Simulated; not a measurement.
## AlNi (P4/mmm): electronic heat capacity and spin susceptibility from the density of states

These are results of DFT r2SCAN, scalar-relativistic, plane waves, PAW, not measurements.

Cutoff 500 eV; k points 16×16×14 on the computed 2-atom cell (Γ-centred); Gaussian smearing, width 0.10 eV; no spin polarisation.

Relaxed cell: P4/mmm, a = 2.860 Å, b = 2.860 Å, c = 2.870 Å, α = 90.00°, β = 90.00°, γ = 90.00°, 2 atoms in the primitive cell. Whether it is the stable form of this composition wasn't checked.

The density of states at the Fermi level is 0.803 states/eV in the cell of 2 atoms (1 formula unit; both spins, tetrahedra on a 24×24×21 mesh).

Question: What Sommerfeld coefficient and Pauli susceptibility does this give?

Answer: Per formula unit N(E_F) = 0.803 states/eV. γ = (π²/3) k_B² N(E_F) N_A = 2.357 mJ/(mol K²) per state/eV, so γ = 1.9 mJ/(mol K²), a mole of formula units. χ_P = μ_B² N(E_F) N_A = 3.23×10⁻⁵ emu/mol per state/eV gives 2.6×10⁻⁵ emu/mol. This is the bare band result: a measured γ of the same phase is as a rule larger by a factor 1 + λ from phonons and spin fluctuations, the spin part of χ is larger by the Stoner factor, and a measured χ also holds orbital and core terms. N(E_F) at one energy is sensitive to the mesh where the density of states has sharp peaks.

A ferromagnetic start lost its moments in a first run, so spin was left out; other magnetic orders weren't tried.

Cost: 1 run of about 1 core-minutes, on Intel Xeon Platinum 8488C (Sapphire Rapids) (shared hosts).